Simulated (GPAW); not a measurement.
Runs of GPAW 26.7.0 on GaAs. The structure is cubic, space group F-43m (No. 216). Conventional cell: a = 5.654 Å, b = 5.654 Å, c = 5.654 Å, α = 90.00°, β = 90.00°, γ = 90.00°. As (site symmetry -43m) is surrounded by 4 Ga at 2.45 Å. Ga (site symmetry -43m) has 4 As at 2.45 Å as nearest neighbours. 

```csv
task,level,potentials or basis,spin,cell,optimizer,fmax,max steps,target pressure,convergence,gap on the mesh (eV),pressure (GPa)
relaxation of cell and atoms,PBEsol,"PAW data sets generated in the run's folder for this functional, pw",off,relaxed to 10 GPa,BFGS,0.02 eV/Å,60,10 GPa,density=1e-05 forces=0.0001,1.17,9.9
band structure,BEEF-vdW,"GPAW PAW data sets (gpaw-data 1.2.1), pw","SOC, no magnetisation",as given,-,-,-,-,-,(b),-
relaxation of cell and atoms,PBEsol,"PAW data sets generated in the run's folder for this functional, pw",off,relaxed to 30 GPa,BFGS,0.02 eV/Å,60,30 GPa,density=1e-05 forces=0.0001,0.84,30.0
relaxation of cell and atoms,PBEsol,"PAW data sets generated in the run's folder for this functional, pw",off,relaxed to 2 GPa,BFGS,0.02 eV/Å,60,2 GPa,density=1e-05 forces=0.0001,(a),2.0
relaxation of cell and atoms,PBEsol,"PAW data sets generated in the run's folder for this functional, pw",off,relaxed to 5 GPa,BFGS,0.02 eV/Å,60,5 GPa,density=1e-05 forces=0.0001,0.85,5.0
```

Alike in all rows: k mesh 8 × 8 × 8; cutoff (eV) 600; smearing fermi-dirac 0.05 eV.

Problem. Fill in the values left out.

Solution. (a) 0.58; (b) 0.51.

Caveats: the real-space grid changes only in steps as the cell moves (some runs); spin-orbit coupling was added after a scalar SCF, so levels and gaps hold it while energy, forces, pressure and moments don't (some runs); this program's spin-orbit splittings come out too wide for heavy elements (some runs); the PAW data sets were made with another functional, which shifts forces and pressure a little (some runs).

A k mesh can miss the band edges, and rows without SOC leave out spin-orbit coupling on As, Ga.

Runs at the PBE level aren't shown here.

Wall time of the runs with 2 atoms in the input: BEEF-vdW band structure, 11 s on one thread of AMD EPYC 9R45 (Zen 5); PBEsol cell relaxation (4 runs), 32 to 48 s each on one thread of Arm Neoverse V1. The times give a sense of scale, and aren't a controlled comparison. The hosts were shared with other jobs, which can slow a run.
